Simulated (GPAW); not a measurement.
# HfS3 (P2_1/m) in GPAW: reference runs

Aim: a first look at HfS3 with PBE, on the cell as given and on a disturbed one.

All numbers are computed with GPAW 26.7.0; they aren't measurements. Logs are shortened: lines on timing, memory, paths and dates and some standing lists are left out, and cuts for length are marked. The log counts tension as positive stress, the text compression.

### 1 Starting point

The structure is monoclinic, space group P2_1/m (No. 11). Conventional cell: a = 5.134 Å, b = 3.599 Å, c = 9.169 Å, α = 90.00°, β = 97.56°, γ = 90.00°. Around Hf (site symmetry m) lie 8 S at 2.58 to 2.72 Å. Around S (site symmetry m) lie 1 S at 2.07 Å. Around S (site symmetry m) lie 4 Hf at 2.58 to 2.72 Å. S (site symmetry m) is surrounded by 1 S at 2.07 Å.

The cell is a database's computed one.

### 2 Single point, PBE

File run.py:

```python
from ase import Atoms
from ase.dft.bandgap import bandgap
from ase.io import write
from ase.units import Bohr, GPa
from gpaw import GPAW, PW
from gpaw.elf import elf_from_dft_calculation

atoms = Atoms(['Hf', 'Hf', 'S', 'S', 'S', 'S', 'S', 'S'],
              cell=[[5.1340115123, 0.0, 0.0],
                    [0.0, 3.59888445, 0.0],
                    [-1.205881944, 0.0, 9.0894540011]],
              scaled_positions=[[0.71441515, 0.25, 0.34864046],
                                [0.28558485, 0.75, 0.65135954],
                                [0.47284278, 0.75, 0.17804855],
                                [0.52715722, 0.25, 0.82195145],
                                [0.76229764, 0.75, 0.55190101],
                                [0.23770236, 0.25, 0.44809899],
                                [0.12427096, 0.25, 0.82181522],
                                [0.87572904, 0.75, 0.17818478]],
              pbc=True)

calc = GPAW(mode=PW(600),
            xc='PBE',
            kpts={'size': (5, 7, 3), 'gamma': True},
            occupations={'name': 'fermi-dirac', 'width': 0.05},
            nbands=53,
            convergence={'density': 1e-05, 'energy': 1e-05},
            maxiter=150,
            txt='gpaw.txt')
atoms.calc = calc
energy = atoms.get_potential_energy()
forces = atoms.get_forces()
stress = atoms.get_stress()
calc.write('gs.gpw')
write('result.traj', atoms)
print(f'Energy: {energy:.6f} eV')
print('Forces (eV/A):')
print(forces.round(4))
print('Stress (GPa):', (stress / GPa).round(3))
print('Fermi level:', round(calc.get_fermi_level(), 4), 'eV')
print(f'Gap: {bandgap(calc)[0]:.4f} eV, direct: {bandgap(calc, direct=True)[0]:.4f} eV')

# fields on the real-space grid
write('density.cube', atoms, data=calc.get_pseudo_density() * Bohr**3)
write('potential.cube', atoms, data=calc.get_electrostatic_potential())
write('elf.cube', atoms, data=elf_from_dft_calculation(calc).data)
```

Potentials or basis: GPAW PAW data sets (gpaw-data 1.2.1), pw.

Launch:

```sh
OMP_NUM_THREADS=1 python run.py
```

gpaw.txt:

```text
__  _  _
 | _ |_)|_||  |
 |__||  | ||/\| - 26.7.0

Input parameters:
  mode=PW(ecut=600.0),
  convergence={'density': 1e-05, 'energy': 1e-05},
  kpts=MonkhorstPack(size=(5, 7, 3), gamma=True),
  maxiter=150,
  nbands=53,
  occupations=Occupations(name='fermi-dirac', width=0.05),
  xc=XC(name='PBE')

Diagonalizing LCAO Hamiltonian
Converting LCAO to pw mode

       S    S
           Hf
                 S

          S
                Hf
               S    S

Atoms  # Å, Bohr magnetons
|   | symbol |         x |        y |        z |    initial magnetic moments |
|---|--------|-----------|----------|----------|-----------------------------|
| 0 |     Hf |  3.247396 | 0.899721 | 3.168951 | ( 0.0000,  0.0000,  0.0000) |
| 1 |     Hf |  0.680733 | 2.699163 | 5.920503 | ( 0.0000,  0.0000,  0.0000) |
| 2 |      S |  2.212875 | 2.699163 | 1.618364 | ( 0.0000,  0.0000,  0.0000) |
| 3 |      S |  1.715255 | 0.899721 | 7.471090 | ( 0.0000,  0.0000,  0.0000) |
| 4 |      S |  3.248117 | 2.699163 | 5.016479 | ( 0.0000,  0.0000,  0.0000) |
| 5 |      S |  0.680012 | 0.899721 | 4.072975 | ( 0.0000,  0.0000,  0.0000) |
| 6 |      S | -0.353004 | 0.899721 | 7.469852 | ( 0.0000,  0.0000,  0.0000) |
| 7 |      S |  4.281133 | 2.699163 | 1.619602 | ( 0.0000,  0.0000,  0.0000) |

Unit cell  # Å
| periodic |         x |        y |        z |  lengths |    angles |
|----------|-----------|----------|----------|----------|-----------|
|      yes |  5.134012 | 0.000000 | 0.000000 | 5.134012 | 90.000000 |
|      yes |  0.000000 | 3.598884 | 0.000000 | 3.598884 | 97.557199 |
|      yes | -1.205882 | 0.000000 | 9.089454 | 9.169096 | 90.000000 |

Number of symmetries: 2
Symmetry operations  # r_c * U_cc + t_c -> r_c
|   | kind |            matrix            |
|---|------|------------------------------|
| 0 |  E   |  1, 0, 0,  0, 1, 0,  0, 0, 1 |
| 1 |  i   | -1, 0, 0,  0,-1, 0,  0, 0,-1 |

BZ-sampling:
  Number of BZ points: 105
  Number of IBZ points: 53

  Monkhorst-Pack size: [5, 7, 3]
  Monkhorst-Pack shift: [0, 0, 0]

K-points  # in reciprocal-cell coordinates
|     |                                coordinates |     weight |
|-----|--------------------------------------------|------------|
|   0 | (  0.00000000,   0.00000000,   0.00000000) | 0.00952381 |
|   1 | (  0.00000000,   0.00000000,   0.33333333) | 0.01904762 |
|   2 | (  0.00000000,   0.14285714,  -0.33333333) | 0.01904762 |
|   3 | (  0.00000000,   0.14285714,   0.00000000) | 0.01904762 |
|   4 | (  0.00000000,   0.14285714,   0.33333333) | 0.01904762 |
|   5 | (  0.00000000,   0.28571429,  -0.33333333) | 0.01904762 |
|   6 | (  0.00000000,   0.28571429,   0.00000000) | 0.01904762 |
|   7 | (  0.00000000,   0.28571429,   0.33333333) | 0.01904762 |
|   8 | (  0.00000000,   0.42857143,  -0.33333333) | 0.01904762 |
|   9 | (  0.00000000,   0.42857143,   0.00000000) | 0.01904762 |
| ... |                                            |            |
|  52 | (  0.40000000,   0.42857143,   0.33333333) | 0.01904762 |

Plane wave coefficients: 5631
Cutoff: 600.0 eV

Spin-components: 1 (collinear spins)
Bands:           53
Projectors:      42
Spin-degeneracy: 2
Datatype:        complex128

Parallelization:
  kpt:    1
  domain: 1
  band:   1

Density:
  Valence electrons: 60.0
  Components: 1
  Grid points: [30 21 54]
  Charge: 0.0  # |e|

Potential:
  Grid points: [30 21 54]

species:
  Hf:
    name:    Hafnium
    Z:       72.0
    valence: 12
    core:    60
    charge:  0.0  # [|e|]
    compensation charges:
      type: gauss
      rc: 0.41  # [Å]
      lmax: 2
    cutoffs:
      filter: 2.36  # [Å]
      core: 4.02  # [Å]
    projectors
    | kind |    occ | energy [eV] | rcut [Å] |
    |------|--------|-------------|----------|
    |   5s |  2.000 |     -66.831 |    1.397 |
    |   6s |  2.000 |      -5.097 |    1.397 |
    |   5p |  6.000 |     -35.599 |    1.307 |
    |   6p |  0.000 |      -1.401 |    1.307 |
    |   5d |  2.000 |      -2.699 |    1.334 |
    |    d |        |      24.513 |    1.334 |

    Using partial waves for Hf as LCAO basis

  S:
    name:    Sulfur
    Z:       16.0
    valence: 6
    core:    10
    charge:  0.0  # [|e|]
    compensation charges:
      type: gauss
      rc: 0.24  # [Å]
      lmax: 2
    cutoffs:
      filter: 1.77  # [Å]
      core: 1.66  # [Å]
    projectors
    | kind |    occ | energy [eV] | rcut [Å] |
    |------|--------|-------------|----------|
    |   3s |  2.000 |     -17.254 |    0.974 |
    |   3p |  4.000 |      -7.008 |    0.979 |
    |    s |        |       9.957 |    0.974 |
    |    p |        |      20.203 |    0.979 |
    |    d |        |       0.000 |    0.900 |

    Using partial waves for S as LCAO basis

Reference energy: -884917.949936  # eV

eigensolver:
  PPCG
  Converge bands: occupied
  niter=2

density mixing:
  MSR1-Mixer
  Pratt-step length: 0.05
  Maximum mixing coefficient: 0.75
  Old densities: 10
  SVD Regularization: 0.005
  Good broyden scale: 1.0
  Trust region scale: 1.0
  Backstep threshold: 4.0
  History deletion threshold: 6.0
  Fourier metric: weight=20.0, sigma=0.015

occupation numbers:
  Fermi-Dirac:
    width: 0.0500  # eV

poisson solver:
  ecut: 4800.0  # eV

xc functional:
  name: PBE with 2 nearest neighbor stencil

convergence criteria:
[... 6 lines left out ...]
|iter     | |      energy | eigst |  dens |
|---------|-|-------------|-------|-------|
|iter:   1| |  -49.981807 | +0.32 |       |
|iter:   2| |  -50.049724 | -1.18 | -1.05 |
|iter:   3| |  -49.869695 | -1.00 | -1.11 |
|iter:   4| |  -49.273992 | -1.88 | -1.29 |
|iter:   5| |  -49.158922 | -2.46 | -1.52 |
|iter:   6| |  -49.106427 | -2.48 | -1.78 |
|iter:   7| |  -49.106390 | -3.86 | -2.49 |
|iter:   8| |  -49.106304c| -5.00 | -3.01 |
|iter:   9| |  -49.106300c| -5.93 | -3.44 |
|iter:  10| |  -49.106301c| -6.96 | -3.89 |
|iter:  11| |  -49.106301c| -7.44c| -4.51 |
|iter:  12| |  -49.106301c| -7.92c| -5.06c|

Converged in 12 steps
Energy contributions relative to reference atoms: (reference = -884917.949936)

Energy contributions:
  Kinetic:          50.460734
  Coulomb:         -52.719487
  Zero:             -0.215687
  External:          0.000000
  Xc:              -46.631859
  Entropy:          -0.000001
  Spinorbit:         0.000000
  ----------------------------
  Free energy:     -49.106301
  Extrapolated:    -49.106301

dipole moment: (-0.000031, -0.000028, -0.000071)  # |e|*Ang

Fermi level: 6.202
Eigenvalues  # (at kpt = [0.000, 0.000, 0.000])
| band index |      eig [eV] | occ [0-2] |
|------------|---------------|-----------|
|          0 |       -55.991 |     2.000 |
|        ... |               |           |
|         22 |         3.585 |     2.000 |
|         23 |         4.531 |     2.000 |
|         24 |         4.992 |     2.000 |
|         25 |         5.162 |     2.000 |
|         26 |         5.199 |     2.000 |
|         27 |         5.327 |     2.000 |
[... 8 lines left out ...]
|         36 |        10.127 |     0.000 |
|         37 |        10.297 |     0.000 |
|        ... |               |           |
|         52 |        16.026 |     0.000 |

Gap: 1.118 eV
Transition (v -> c):
  (s=0, k=21, n=29, [0.20, 0.00, 0.00]) -> (s=0, k=1, n=30, [0.00, 0.00, 0.33])
Direct/indirect transitions are different
Direct gap: 1.147 eV
Transition at: (s=0, k=1, n=29, [0.00, 0.00, 0.33])

Forces  # eV/Ang
|        x |        y |        z |
|----------|----------|----------|
|  0.00165 | -0.00000 |  0.09118 |  # Hf   0
| -0.00165 |  0.00000 | -0.09118 |  # Hf   1
| -0.49526 |  0.00001 | -0.09456 |  # S    2
|  0.49526 | -0.00001 |  0.09456 |  # S    3
| -0.00543 |  0.00001 |  0.17341 |  # S    4
|  0.00543 | -0.00001 | -0.17341 |  # S    5
| -0.50094 | -0.00002 |  0.10471 |  # S    6
|  0.50094 |  0.00002 | -0.10471 |  # S    7

Stress tensor  # eV/Ang^3
|         x |         y |         z |
|-----------|-----------|-----------|
| -0.016082 |  0.000000 | -0.000168 |
|  0.000000 | -0.012463 |  0.000000 |
| -0.000168 |  0.000000 | -0.013265 |

# Writing to gs.gpw (mode='')
```

It took 5 min on 1 thread of Arm Neoverse V2, shared host; peak memory 0.53 GiB.

Results:

| Property | Result |
| --- | --- |
| Free energy | -49.1063 eV |
| Pressure | 2.2 GPa |
| Largest force | 0.512 eV/Å |
| Band gap on the k mesh | 1.12 eV, indirect (least direct gap 1.15 eV) |

Forces in eV/Å, atoms in the order of the input:
```
Hf   0.002  0.000  0.091
Hf  -0.002  0.000 -0.091
S   -0.495  0.000 -0.095
S    0.495  0.000  0.095
S   -0.005  0.000  0.173
S    0.005  0.000 -0.173
S   -0.501  0.000  0.105
S    0.501  0.000 -0.105
```

Stress tensor (GPa, compression positive):
```
2.58 0.00 0.03
0.00 2.00 0.00
0.03 0.00 2.13
```

Levels at points of the mesh, in eV from the valence-band top:
| k point | band 28 | band 29 | band 30 | band 31 | band 32 | band 33 |
| --- | --- | --- | --- | --- | --- | --- |
| (0.00, 0.00, 0.00) | -0.29 | -0.14 | -0.01 | 1.18 | 1.82 | 3.76 |

Caveat: spin-orbit coupling is left out, which moves the levels of the heavy elements; an odd mesh through Γ misses points on the zone boundary, where band edges often lie; this functional lacks dispersion, which binds the layers, so the pressure and a relaxed spacing across them are unreliable.

(Part 1 of 2 ends here.)
